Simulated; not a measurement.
## Ca₅P₃O₁₂F: field gradients at two levels of theory

Cell: a computed structure from the Materials Project (it need not be an observed phase), atoms as given.

```cif
data_Ca5P3O12F
_symmetry_space_group_name_H-M 'P6_3'
_symmetry_Int_Tables_number 173
_cell_length_a 9.4753
_cell_length_b 9.4753
_cell_length_c 6.9396
_cell_angle_alpha 90.000
_cell_angle_beta 90.000
_cell_angle_gamma 120.000
loop_
_atom_site_label
_atom_site_type_symbol
_atom_site_symmetry_multiplicity
_atom_site_Wyckoff_symbol
_atom_site_fract_x
_atom_site_fract_y
_atom_site_fract_z
Ca1 Ca 2 b 0.3333 0.6667 0.0001
Ca3 Ca 2 b 0.6667 0.3333 0.9998
Ca5 Ca 6 c 0.2433 0.2475 0.2504
P P 6 c 0.3978 0.0284 0.2502
O17 O 6 c 0.3267 0.8414 0.2500
O23 O 6 c 0.3401 0.0833 0.0703
O29 O 6 c 0.6593 0.9165 0.9302
O35 O 6 c 0.5878 0.1211 0.2499
F F 2 a 0.0000 0.0000 0.2671
```

One atom of each set is listed.

First run. The numbers come from a DFT calculation (PBE, plane waves and PAW, scalar-relativistic, 420 eV cutoff, Γ-centred 3×3×3 k-points, Fermi–Dirac smearing 0.02 eV).

| site | V_zz (10²¹ V/m²) | η |
| --- | --- | --- |
| Ca1 | -2.30 | 0.00 |
| Ca3 | -2.33 | 0.00 |
| Ca5 | 1.93 | 0.94 |
| P | 0.30 | 0.55 |
| O17 | 8.17 | 0.11 |
| O23 | 7.93 | 0.13 |
| O29 | 7.96 | 0.11 |
| O35 | 7.83 | 0.10 |
| F | -2.43 | 0.00 |

Second run. The same atoms and settings, except that the functional is r2SCAN and the cutoff is 500 eV.

(1) What does the second run give?

Results:

(1) 

```json
{"site": "Ca1", "V_zz": "-2.38", "η": "0.00", "change of V_zz": "-0.08"}
{"site": "Ca3", "V_zz": "-2.42", "η": "0.00", "change of V_zz": "-0.09"}
{"site": "Ca5", "V_zz": "2.06", "η": "0.92", "change of V_zz": "+0.13"}
{"site": "P", "V_zz": "0.32", "η": "0.77", "change of V_zz": "+0.02"}
{"site": "O17", "V_zz": "8.32", "η": "0.12", "change of V_zz": "+0.15"}
{"site": "O23", "V_zz": "8.10", "η": "0.15", "change of V_zz": "+0.17"}
{"site": "O29", "V_zz": "8.13", "η": "0.13", "change of V_zz": "+0.17"}
{"site": "O35", "V_zz": "8.03", "η": "0.08", "change of V_zz": "+0.20"}
{"site": "F", "V_zz": "-2.07", "η": "0.00", "change of V_zz": "+0.36"}
```

The largest change of V_zz is on F, from -2.43 to -2.07. In per cent, |V_zz| changes by +4 to +7 on Ca, +2 to +3 on O, -15 on F (all sites that start above 0.5). Where |V_zz| stays above 0.1, η moves most on P, from 0.55 to 0.77.

For the second run: The largest force is 0.5 eV/Å, so the atoms aren't at the calculated equilibrium and relaxing them would move these values.

Run times: of two timed runs behind this (inputs of 42 atoms), the shorter took 2.6 min of wall time and the longer 4.7 min, on one thread of Arm Neoverse V1. Launch command: `dft run input.yaml --threads 1 --pin off --max-ram 2560MiB --backend cpu --events-out ev --progress --plain --runs-dir out`. The hosts were shared, so the times are rough. The program was a development build.
